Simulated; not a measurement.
Runs of the program on MoW. Symmetry: Cmmm, No. 65, orthorhombic system. The conventional cell has a = 3.159 Å, b = 4.469 Å, c = 4.487 Å, α = 90.00°, β = 90.00°, γ = 90.00°. Around W (site symmetry mmm) lie 4 W at 2.74 Å and 4 Mo at 2.74 Å. Mo (site symmetry mmm) has 4 Mo at 2.74 Å and 4 W at 2.74 Å as nearest neighbours. The cell comes from a database or a generator and needn't be the stable form of this composition.

```csv
level,k mesh,cutoff (eV),mesh quality,V0 of scaled cells (Å³/atom),B0 (GPa)
PBEsol,10 × 10 × 6,420,not flagged,15.52,301
LDA,10 × 10 × 6,420,not flagged,15.25,312
PBE0,6 × 6 × 4,420,coarse,15.58,318
r2SCAN,10 × 10 × 6,500,not flagged,(b),(a)
```

Alike in all rows: task equation of state; potentials or basis built-in PAW; no spin polarisation; cell as given; smearing fermi-dirac 0.05 eV.

**Question.** Estimate the missing entries.

**Answer.** (a) 294; (b) 15.79.

Caveats: some runs use coarse meshes; the cell was scaled at fixed shape and fractional positions, which overstates the stiffness of a crystal with free parameters, most of all of layers and chains; the PAW data sets were made with another functional, which shifts forces and pressure a little (some runs).

Wall times with 2 atoms in the input: PBEsol equation of state, 23 s on one thread; LDA equation of state, 28 s on one thread; r2SCAN equation of state, 52 s on one thread; PBE0 equation of state, 5.4 min on 2 threads. They ran on Intel Xeon at 2.3 GHz or Intel Xeon at 2.7 GHz. Each time covers all that its run computed. The hosts were shared, and the program was a development build.
